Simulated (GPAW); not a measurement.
Runs of GPAW 26.7.0 on Cl. The structure is orthorhombic, space group Cmce (No. 64). The conventional cell has a = 6.290 Å, b = 4.500 Å, c = 8.210 Å, α = 90.00°, β = 90.00°, γ = 90.00°. Around Cl (site symmetry m) lie 1 Cl at 2.02 Å. 

```csv
task,level,potentials or basis,cell,k mesh,cutoff (eV),smearing,optimizer,fmax,max steps,band path,band points,gap on the mesh (eV),pressure (GPa),relaxed volume (Å³/atom),largest force (eV/Å)
relaxation of cell and atoms,PBEsol+D3(BJ),"PAW data sets generated in the run's folder for this functional, pw",relaxed,5 × 5 × 3,600,fermi-dirac 0.05 eV,BFGS,0.02 eV/Å,60,-,-,2.01,0.0,23.63,0.02
relaxation of cell and atoms,LDA,"the program's PAW data sets (release 1.2.1) made for this functional, pw",relaxed,5 × 5 × 3,600,fermi-dirac 0.05 eV,FIRE,0.01 eV/Å,100,-,-,1.79,0.0,22.18,-
relaxation of cell and atoms,PBEsol+D4,"PAW data sets generated in the run's folder for this functional, pw",relaxed,5 × 5 × 3,600,fermi-dirac 0.05 eV,BFGS,0.02 eV/Å,60,-,-,2.01,0.0,24.16,-
relaxation of cell and atoms,PBEsol,"PAW data sets generated in the run's folder for this functional, pw",relaxed,5 × 5 × 3,600,fermi-dirac 0.05 eV,BFGS,0.02 eV/Å,60,-,-,1.99,0.0,(b),-
band structure,PBE,"GPAW PAW data sets (gpaw-data 1.2.1), pw",as given,5 × 5 × 3,600,fermi-dirac 0.05 eV,-,-,-,"GXSRAZGYX1A1TY,ZT",60,2.49,0.7,-,0.14
band structure,PBE,"PAW data sets generated in the run's folder for this functional, pw",as given,5 × 5 × 3,600,fermi-dirac 0.05 eV,-,-,-,"GXSRAZGYX1A1TY,ZT",80,2.49,0.7,-,0.14
relaxation of cell and atoms,RPBE+D4,"the program's PAW data sets (release 1.2.1) made for this functional, pw",relaxed,5 × 5 × 3,600,fermi-dirac 0.05 eV,BFGS,0.02 eV/Å,40,-,-,2.36,0.0,27.44,0.01
band structure,PW91,"PAW data sets generated in the run's folder for this functional, pw",as given,5 × 5 × 3,600,fermi-dirac 0.05 eV,-,-,-,"GXSRAZGYX1A1TY,ZT",60,2.49,0.7,-,0.17
dielectric tensor,LDA,"the program's PAW data sets (release 1.2.1) made for this functional, pw",as given,6 × 6 × 3,450,fermi-dirac 0.001 eV,-,-,-,-,-,(a),-,-,-
band structure,PBEint,"PAW data sets generated in the run's folder for this functional, pw",as given,5 × 5 × 3,600,fermi-dirac 0.05 eV,-,-,-,"GXSRAZGYX1A1TY,ZT",60,2.48,0.0,-,0.14
single point,PBE,"GPAW PAW data sets (gpaw-data 1.2.1), pw",as given,7 × 7 × 4,600,fermi-dirac 0.05 eV,-,-,-,-,-,2.49,0.7,-,0.14
```

Alike in all rows: no spin polarisation.

Problem. Estimate the missing entries.

Solution. (a) 2.33; (b) 26.20.

Caveats: an odd mesh through Γ misses points on the zone boundary, where band edges often lie (some runs); the real-space grid changes only in steps as the cell moves (some runs); the volume moved by over 15 % at a fixed basis, so the end points are rough (some runs); the volume moved by -24 % from the deposited cell, more than functionals usually miss (some runs); the long-wavelength limit can be off by a per cent or two (some runs).

Not every run made on this cell is shown here.

Timing: 10 of the runs behind this (GPAW; inputs of 4 atoms) took 90 s to 12 min of wall time each (median 4.6 min), on one thread of various Arm Neoverse and Intel Xeon processors. Of these: PBE single point, 1.7 min; PBEint band structure, 1.8 min; PW91 band structure, 2.3 min; PBEsol+D4 cell relaxation, 7.3 min; PBEsol+D3(BJ) cell relaxation, 8.2 min; RPBE+D4 cell relaxation, 12 min. Each time covers all that its run computed. The hosts were shared, so the times are rough.
